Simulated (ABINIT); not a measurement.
Crystal: CaSi2.

```
Ca Si
1.0
     1.91913    1.10801    5.27851
    -1.91913    1.10801    5.27851
     0.00000   -2.21602    5.27851
Ca Si
1 2
Direct
  0.00000 0.00000 0.00000
  0.19684 0.19684 0.19684
  0.80316 0.80316 0.80316
```

The cell is a database's computed one.

Base run:

* Program: ABINIT 10.8.3 (patched build)
* Functional: HCTH407
* Potentials or basis: JTH PAW PBE v2.0
* Cutoff: 517 eV
* k mesh: 8 × 8 × 8
* Occupations: fermi-dirac, width 0.05 eV
* Spin: no spin polarisation

Its results: band gap on the k mesh none (metal or under the smearing width); pressure 0.3 GPa; largest force 0.164 eV/Å.

Task: The run is repeated on the same cell with these changes: functional from HCTH407 to PBEsol; k mesh from 8 × 8 × 8 to 5 × 5 × 5. What comes out?

Result: Band gap on the k mesh none (metal or under the smearing width); pressure -1.5 GPa; largest force 0.006 eV/Å.

Several settings changed at once, so the effect can't be laid on one alone.

Caveats: some runs use coarse meshes; the PAW data sets were made with another functional, which shifts forces and pressure a little.

Wall time of the runs with 3 atoms in the input: PBEsol single point, 61 s; HCTH407 band structure, 3.5 min. They ran on one thread of Arm Neoverse V2. Launch command: `abinit run.abi > log 2>&1`. This isn't a like-for-like benchmark. The hosts were shared with other jobs, which can slow a run.
